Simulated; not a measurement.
YS:

```
Y S
1.0
     0.00000    2.74365    2.74365
     2.74365    0.00000    2.74365
     2.74365    2.74365    0.00000
Y S
1 1
Direct
  0.50000 0.50000 0.50000
  0.00000 0.00000 0.00000
```

```yaml
Program: an electronic-structure code
Task: relaxation of cell and atoms
Functional: PBEsol
Potentials_or_basis: built-in PAW
Cutoff: "420 eV (not typed: the program's choice for these potentials)"
k_mesh: 8 × 8 × 8
Occupations: fermi-dirac, width 0.05 eV
Spin: no spin polarisation
Hubbard_terms: Y d U = 4 eV
```

At the start: volume 20.65 Å³/atom.

Problem. Where does the relaxation end?

Solution. It ends after 5 steps and the volume is 21.50 Å³/atom (+4.1 %); space group Fm-3m (No. 225, to 0.05 Å).

Step by step:
```csv
step,energy change (eV),largest force (eV/Å),volume (Å³)
1,0.0000,0.0000,41.31
2,-0.0049,0.0000,44.61
3,-0.0195,0.0000,43.15
4,-0.0196,0.0000,43.00
5,-0.0196,0.0000,43.00
```

Final structure:
```yaml
crystal:
  lattice:
    - [0.00000, 2.78061, 2.78061]
    - [2.78061, 0.00000, 2.78061]
    - [2.78061, 2.78061, 0.00000]
  atoms:
    - { symbol: Y, position: [0.50000, 0.50000, 0.50000] }
    - { symbol: S, position: [0.00000, 0.00000, 0.00000] }
```

Caveat: the plane-wave basis is chosen anew once the cell has moved, so the energies of steps on either side of that aren't comparable; U without spin polarisation on a metal has little footing; the PAW data sets come from PBE, with cores solved anew for the run's functional, which leaves a small shift of forces and pressure.

Timing: the PBEsol+U cell relaxation behind this (2 atoms in its input) needed 4 s of wall time on 2 threads of Arm Neoverse V2, with a peak memory of 0.31 GiB. Command: `dft run input.yaml --threads 2 --pin off --max-ram 5632MiB --backend cpu --events-out ev --progress --plain --runs-dir out`. The host was shared, and the program was a development build.
